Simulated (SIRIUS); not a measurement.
# InAs (P6_3mc) in SIRIUS: equation of state, part 2 of 3

SIRIUS 7.12.0. The steps go on from the part before.

## 4. Equation of state, PBEsol, 27.96 Å³/atom (volume scaled by 0.98)

sirius.json reads:

```json
{
  "control": {
    "processing_unit": "cpu",
    "std_evp_solver_name": "lapack",
    "gen_evp_solver_name": "lapack",
    "verbosity": 2,
    "print_forces": false,
    "ortho_rf": true,
    "use_second_variation": true,
    "rmt_max": 3.0,
    "num_bands_to_print": 24,
    "save_wf": true
  },
  "parameters": {
    "electronic_structure_method": "full_potential_lapwlo",
    "xc_functionals": ["XC_GGA_X_PBE_SOL", "XC_GGA_C_PBE_SOL"],
    "core_relativity": "dirac",
    "valence_relativity": "iora",
    "num_fv_states": 53,
    "smearing": "fermi_dirac",
    "smearing_width": 0.0018374661,
    "pw_cutoff": 20,
    "gk_cutoff": 3.61,
    "lmax_apw": 10,
    "lmax_rho": 8,
    "lmax_pot": 8,
    "num_mag_dims": 0,
    "auto_rmt": 0,
    "ngridk": [7, 7, 4],
    "shiftk": [0, 0, 0],
    "num_dft_iter": 80,
    "energy_tol": 1e-07,
    "density_tol": 1e-05,
    "use_symmetry": true
  },
  "settings": {"tol_ne": 1e-10},
  "iterative_solver": {"type": "exact"},
  "mixer": {"type": "anderson", "beta": 0.5, "max_history": 8},
  "unit_cell": {
    "lattice_vectors": [[8.0926827005, 0.0, 0.0], [-4.0463413503, 7.0084688034, 0.0], [0.0, 0.0, 13.3059554705]],
    "atom_types": ["As", "In"],
    "atom_files": {"As": "As.json", "In": "In.json"},
    "atoms": {
      "As": [[0.3333333333, 0.6666666667, 0.37491186], [0.6666666667, 0.3333333333, 0.87491186]],
      "In": [[0.3333333333, 0.6666666667, 0.00058814], [0.6666666667, 0.3333333333, 0.50058814]]
    }
  }
}
```

As.json reads:

```json
{
  "name": "arsenic",
  "symbol": "As",
  "number": 33,
  "mass": 74.9216,
  "rmin": 1e-06,
  "rmt": 2.33,
  "nrmt": 800,
  "rinf": 15.07,
  "core": "1s2s2p",
  "valence": [
    {"basis": [{"enu": -0.04, "dme": 0, "n": 0, "auto": 0}, {"enu": -0.04, "dme": 1, "n": 0, "auto": 0}]},
    {"l": 0, "n": 1, "basis": [{"enu": -0.0614, "dme": 0, "n": 0, "auto": 0}]},
    {"l": 1, "n": 2, "basis": [{"enu": 0.06, "dme": 0, "n": 0, "auto": 0}]},
    {"l": 2, "n": 3, "basis": [{"enu": 0.06, "dme": 0, "n": 0, "auto": 0}]},
    {"l": 3, "n": 4, "basis": [{"enu": 0.06, "dme": 0, "n": 0, "auto": 0}]}
  ],
  "lo": [
    {
      "l": 0,
      "basis": [{"enu": -0.0614, "dme": 0, "n": 0, "auto": 0}, {"enu": -0.0614, "dme": 1, "n": 0, "auto": 0}]
    },
    {
      "l": 0,
      "basis": [{"enu": -0.0614, "dme": 1, "n": 0, "auto": 0}, {"enu": -0.0614, "dme": 2, "n": 0, "auto": 0}]
    },
    {
      "l": 0,
      "basis": [{"enu": -6.6908, "dme": 0, "n": 3, "auto": 1}, {"enu": -6.6908, "dme": 1, "n": 3, "auto": 1}]
    },
    {
      "l": 0,
      "basis": [{"enu": -0.0614, "dme": 0, "n": 0, "auto": 0}, {"enu": 2.149, "dme": 0, "n": 0, "auto": 0}]
    },
    {"l": 1, "basis": [{"enu": 0.06, "dme": 0, "n": 0, "auto": 0}, {"enu": 0.06, "dme": 1, "n": 0, "auto": 0}]},
    {
      "l": 1,
      "basis": [{"enu": -4.6409, "dme": 0, "n": 3, "auto": 1}, {"enu": -4.6409, "dme": 1, "n": 3, "auto": 1}]
    },
    {
      "l": 1,
      "basis": [{"enu": -4.6409, "dme": 1, "n": 3, "auto": 1}, {"enu": 0.06, "dme": 0, "n": 0, "auto": 0}]
    },
    {"l": 1, "basis": [{"enu": 0.06, "dme": 0, "n": 0, "auto": 0}, {"enu": 3.4493, "dme": 0, "n": 0, "auto": 0}]},
    {"l": 2, "basis": [{"enu": 0.06, "dme": 0, "n": 0, "auto": 0}, {"enu": 0.06, "dme": 1, "n": 0, "auto": 0}]},
    {
      "l": 2,
      "basis": [{"enu": -1.2485, "dme": 0, "n": 3, "auto": 1}, {"enu": -1.2485, "dme": 1, "n": 3, "auto": 1}]
    },
    {
      "l": 2,
      "basis": [{"enu": -1.2485, "dme": 1, "n": 3, "auto": 1}, {"enu": 0.06, "dme": 0, "n": 0, "auto": 0}]
    },
    {"l": 2, "basis": [{"enu": 0.06, "dme": 0, "n": 0, "auto": 0}, {"enu": 3.8913, "dme": 0, "n": 0, "auto": 0}]},
    {"l": 3, "basis": [{"enu": 0.06, "dme": 0, "n": 0, "auto": 0}, {"enu": 0.06, "dme": 1, "n": 0, "auto": 0}]},
    {"l": 3, "basis": [{"enu": 0.06, "dme": 0, "n": 0, "auto": 0}, {"enu": 3.2651, "dme": 0, "n": 0, "auto": 0}]}
  ],
  "free_atom": [... radial grid and density of the free atom, the start of the SCF ...]
}
```

In.json reads:

```json
{
  "name": "indium",
  "symbol": "In",
  "number": 49,
  "mass": 114.818,
  "rmin": 1e-06,
  "rmt": 2.48,
  "nrmt": 800,
  "rinf": 19.56,
  "core": "1s2s2p3s3p3d",
  "valence": [
    {"basis": [{"enu": -0.04, "dme": 0, "n": 0, "auto": 0}, {"enu": -0.04, "dme": 1, "n": 0, "auto": 0}]},
    {"l": 0, "n": 1, "basis": [{"enu": 0.0042, "dme": 0, "n": 0, "auto": 0}]},
    {"l": 1, "n": 2, "basis": [{"enu": 0.06, "dme": 0, "n": 0, "auto": 0}]},
    {"l": 2, "n": 3, "basis": [{"enu": 0.06, "dme": 0, "n": 0, "auto": 0}]},
    {"l": 3, "n": 4, "basis": [{"enu": 0.06, "dme": 0, "n": 0, "auto": 0}]}
  ],
  "lo": [
    {
      "l": 0,
      "basis": [{"enu": 0.0042, "dme": 0, "n": 0, "auto": 0}, {"enu": 0.0042, "dme": 1, "n": 0, "auto": 0}]
    },
    {
      "l": 0,
      "basis": [{"enu": -4.2173, "dme": 0, "n": 4, "auto": 1}, {"enu": -4.2173, "dme": 1, "n": 4, "auto": 1}]
    },
    {
      "l": 0,
      "basis": [{"enu": -4.2173, "dme": 1, "n": 4, "auto": 1}, {"enu": 0.0042, "dme": 0, "n": 0, "auto": 0}]
    },
    {
      "l": 0,
      "basis": [{"enu": 0.0042, "dme": 0, "n": 0, "auto": 0}, {"enu": 2.6056, "dme": 0, "n": 0, "auto": 0}]
    },
    {"l": 1, "basis": [{"enu": 0.06, "dme": 0, "n": 0, "auto": 0}, {"enu": 0.06, "dme": 1, "n": 0, "auto": 0}]},
    {
      "l": 1,
      "basis": [{"enu": -2.7047, "dme": 0, "n": 4, "auto": 1}, {"enu": -2.7047, "dme": 1, "n": 4, "auto": 1}]
    },
    {
      "l": 1,
      "basis": [{"enu": -2.7047, "dme": 1, "n": 4, "auto": 1}, {"enu": 0.06, "dme": 0, "n": 0, "auto": 0}]
    },
    {"l": 1, "basis": [{"enu": 0.06, "dme": 0, "n": 0, "auto": 0}, {"enu": 3.0517, "dme": 0, "n": 0, "auto": 0}]},
    {"l": 2, "basis": [{"enu": 0.06, "dme": 0, "n": 0, "auto": 0}, {"enu": 0.06, "dme": 1, "n": 0, "auto": 0}]},
    {
      "l": 2,
      "basis": [{"enu": -0.5303, "dme": 0, "n": 4, "auto": 1}, {"enu": -0.5303, "dme": 1, "n": 4, "auto": 1}]
    },
    {
      "l": 2,
      "basis": [{"enu": -0.5303, "dme": 1, "n": 4, "auto": 1}, {"enu": 0.06, "dme": 0, "n": 0, "auto": 0}]
    },
    {"l": 2, "basis": [{"enu": 0.06, "dme": 0, "n": 0, "auto": 0}, {"enu": 3.4419, "dme": 0, "n": 0, "auto": 0}]},
    {"l": 3, "basis": [{"enu": 0.06, "dme": 0, "n": 0, "auto": 0}, {"enu": 0.06, "dme": 1, "n": 0, "auto": 0}]},
    {"l": 3, "basis": [{"enu": 0.06, "dme": 0, "n": 0, "auto": 0}, {"enu": 2.8891, "dme": 0, "n": 0, "auto": 0}]}
  ],
  "free_atom": [... radial grid and density of the free atom, the start of the SCF ...]
}
```

sirius_start.json reads:

```json
{
  "control": {
    "processing_unit": "cpu",
    "std_evp_solver_name": "lapack",
    "gen_evp_solver_name": "lapack",
    "verbosity": 1,
    "print_forces": false,
    "ortho_rf": true,
    "use_second_variation": true,
    "rmt_max": 3.0,
    "num_bands_to_print": 24,
    "save_wf": false
  },
  "parameters": {
    "electronic_structure_method": "full_potential_lapwlo",
    "xc_functionals": ["XC_LDA_X", "XC_LDA_C_PW"],
    "core_relativity": "dirac",
    "valence_relativity": "iora",
    "num_fv_states": 53,
    "smearing": "fermi_dirac",
    "smearing_width": 0.0055123983,
    "pw_cutoff": 20,
    "gk_cutoff": 2.88,
    "lmax_apw": 10,
    "lmax_rho": 8,
    "lmax_pot": 8,
    "num_mag_dims": 0,
    "auto_rmt": 0,
    "ngridk": [3, 3, 2],
    "shiftk": [0, 0, 0],
    "num_dft_iter": 30,
    "energy_tol": 0.01,
    "density_tol": 0.05,
    "use_symmetry": true
  },
  "settings": {"tol_ne": 1e-10},
  "iterative_solver": {"type": "exact"},
  "mixer": {"type": "anderson", "beta": 0.5, "max_history": 8},
  "unit_cell": {
    "lattice_vectors": [[8.0926827005, 0.0, 0.0], [-4.0463413503, 7.0084688034, 0.0], [0.0, 0.0, 13.3059554705]],
    "atom_types": ["As", "In"],
    "atom_files": {"As": "As.json", "In": "In.json"},
    "atoms": {
      "As": [[0.3333333333, 0.6666666667, 0.37491186], [0.6666666667, 0.3333333333, 0.87491186]],
      "In": [[0.3333333333, 0.6666666667, 0.00058814], [0.6666666667, 0.3333333333, 0.50058814]]
    }
  }
}
```

Potentials or basis: all-electron FP-LAPW, apw+lo standard.

Run with:

```console
$ OMP_NUM_THREADS=1 sirius.scf --input=sirius_start.json --output=start.json
$ OMP_NUM_THREADS=1 sirius.scf --input=sirius.json --output=output.json --task=1
```

Standard output:

```text
[info] SIRIUS version : 7.12.0
[info] number of MPI ranks           : 1
[info] MPI grid                      : 1 1
[info] maximum number of OMP threads : 1
[fft] FFT context for density and potential
[fft] =====================================
[fft]   plane wave cutoff                     : 20
[fft]   grid size                             : 54 54 90   total : 262440
[fft]   grid limits                           : -26 27   -26 27   -44 45
[fft]   number of G-vectors within the cutoff : 102061
[fft]   number of G-shells                    : 4940
[fft] FFT context for coarse grid
[fft] =====================================
[fft]   plane wave cutoff                     : 7.22
[fft]   grid size                             : 24 24 36   total : 20736
[fft]   grid limits                           : -11 12   -11 12   -17 18
[fft]   number of G-vectors within the cutoff : 4783
[fft]   number of G-shells                    : 295
[unit cell] lattice vectors
[unit cell]   a1 :       8.0926827005      0.0000000000      0.0000000000
[unit cell]   a2 :      -4.0463413503      7.0084688034      0.0000000000
[unit cell]   a3 :       0.0000000000      0.0000000000     13.3059554705
[unit cell] reciprocal lattice vectors
[unit cell]   b1 :       0.7764032694      0.4482566366     -0.0000000000
[unit cell]   b2 :       0.0000000000      0.8965132732      0.0000000000
[unit cell]   b3 :       0.0000000000     -0.0000000000      0.4722085025
[unit cell] unit cell volume :       754.67805771 [a.u.^3]
[unit cell] 1/sqrt(omega)    :         0.03640149
[unit cell] MT volume        :       233.75400481 (30.97%)
[unit cell] IT volume        :       520.92405290 (69.03%)
[unit cell] number of atom types : 2
[unit cell] type id : 0 symbol : As mt_radius :   2.330000 num_atoms : 2
[unit cell] type id : 1 symbol : In mt_radius :   2.480000 num_atoms : 2
[unit cell] total number of atoms : 4
[... 389 lines left out ...]
[diagonalize] ik:   20   -6.630012   -6.630012   -4.556115   -4.556115   -4.555584   -4.555584   -4.555584   -4.555584   -4.084870   -4.084870   -2.560525   -2.560525   -2.560326   -2.560326   -2.560325   -2.560325   -1.147165   -1.147165   -1.146897   -1.146897   -1.146893   -1.146893   -1.146505   -1.146505
[diagonalize] ik:   21   -6.630012   -6.630012   -4.556115   -4.556115   -4.555584   -4.555584   -4.555584   -4.555584   -4.084870   -4.084870   -2.560525   -2.560525   -2.560327   -2.560327   -2.560325   -2.560325   -1.147163   -1.147163   -1.146897   -1.146897   -1.146889   -1.146889   -1.146496   -1.146496
[diagonalize] ik:   22   -6.630012   -6.630012   -4.556115   -4.556115   -4.555584   -4.555584   -4.555584   -4.555584   -4.084870   -4.084870   -2.560525   -2.560525   -2.560327   -2.560327   -2.560325   -2.560325   -1.147156   -1.147156   -1.146899   -1.146899   -1.146887   -1.146887   -1.146494   -1.146494
[diagonalize] ik:   23   -6.630012   -6.630012   -4.556115   -4.556115   -4.555583   -4.555583   -4.555583   -4.555583   -4.084870   -4.084870   -2.560525   -2.560525   -2.560326   -2.560326   -2.560325   -2.560325   -1.147156   -1.147156   -1.146897   -1.146897   -1.146890   -1.146890   -1.146486   -1.146486
[generate_core_charge_density] atom class : 0
[generate_core_charge_density]   n,l,k : 1 0 1  energy :        -429.88899709
[generate_core_charge_density]   n,l,k : 2 0 1  energy :         -54.23182132
[generate_core_charge_density]   n,l,k : 2 1 1  energy :         -48.43084526
[generate_core_charge_density]   n,l,k : 2 1 2  energy :         -47.08851820
[generate_core_charge_density] atom class : 1
[generate_core_charge_density]   n,l,k : 1 0 1  energy :       -1018.49954525
[generate_core_charge_density]   n,l,k : 2 0 1  energy :        -152.21376646
[generate_core_charge_density]   n,l,k : 2 1 1  energy :        -141.94995608
[generate_core_charge_density]   n,l,k : 2 1 2  energy :        -134.20587158
[generate_core_charge_density]   n,l,k : 3 0 1  energy :         -28.63082363
[generate_core_charge_density]   n,l,k : 3 1 1  energy :         -24.48837654
[... 28 lines left out ...]
[find] valence_eval_sum               :    -159.05285751
[find] core_eval_sum                  :   -9539.76782430
[find] kinetic energy                 :   16971.07819125
[find] enuc                           :  -19751.93293123
[find] <rho|V^{XC}>                   :    -629.47727503
[find] <rho|E^{XC}>                   :    -479.15490234
[find] <mag|B^{XC}>                   :       0.00000000
[find] <rho|V^{H}>                    :  -26040.42159803
[find] smearing (-TS)                 :      -0.00004292
[find] SCF correction                 :       0.00007639
[find] Total energy                   :  -16280.22036495 (Ha),  -32560.44072990 (Ry)
[find] Free energy (E-TS)             :  -16280.22040787 (Ha),  -32560.44081574 (Ry)
[find] band gap (eV)                  :       0.00000000
[find] Efermi                         :       0.14735740
[find] iteration : 7, RMS (target) : 2.9533e-06 (1.0000e-05) , energy difference (target) : -3.0352e-08 (1.0000e-07)
[find] converged after 8 SCF iterations!
[find] Charges and magnetic moments
[find] --------------------------------------------------------------------------------
[find] atom      charge    core leakage
[find] --------------------------------------------------------------------------------
[find]    0   31.344412    0.000000e+00
[find]    1   31.344412    0.000000e+00
[find]    2   47.145889    5.001324e-10
[find]    3   47.145889    5.001324e-10
[find] total core leakage    : 1.00026488e-09
[find] interstitial charge   : 7.019393
[find] total charge          : 163.999995
[find] Energy
[find] --------------------------------------------------------------------------------
[find] valence_eval_sum               :    -159.05285751
[find] core_eval_sum                  :   -9539.76782430
[find] kinetic energy                 :   16971.07819125
[find] enuc                           :  -19751.93293123
[find] <rho|V^{XC}>                   :    -629.47727503
[find] <rho|E^{XC}>                   :    -479.15490234
[find] <mag|B^{XC}>                   :       0.00000000
[find] <rho|V^{H}>                    :  -26040.42159803
[find] smearing (-TS)                 :      -0.00004292
[find] SCF correction                 :       0.00007639
[find] Total energy                   :  -16280.22036495 (Ha),  -32560.44072990 (Ry)
[find] Free energy (E-TS)             :  -16280.22040787 (Ha),  -32560.44081574 (Ry)
[find] band gap (eV)                  :       0.00000000
[find] Efermi                         :       0.14735740
```

Wall time 3.9 min (1 thread of Arm Neoverse V1, shared host); peak memory 0.85 GiB.

Results:

| Quantity | Value |
| --- | --- |
| Free energy | -443007.3657 eV |
| Band gap on the k mesh | none (metal or under the smearing width) |
| All electrons inside the program's atomic spheres | In 47.15; As 31.34 (radii As 2.33, In 2.48 bohr) |

[end of part 2 of 3]
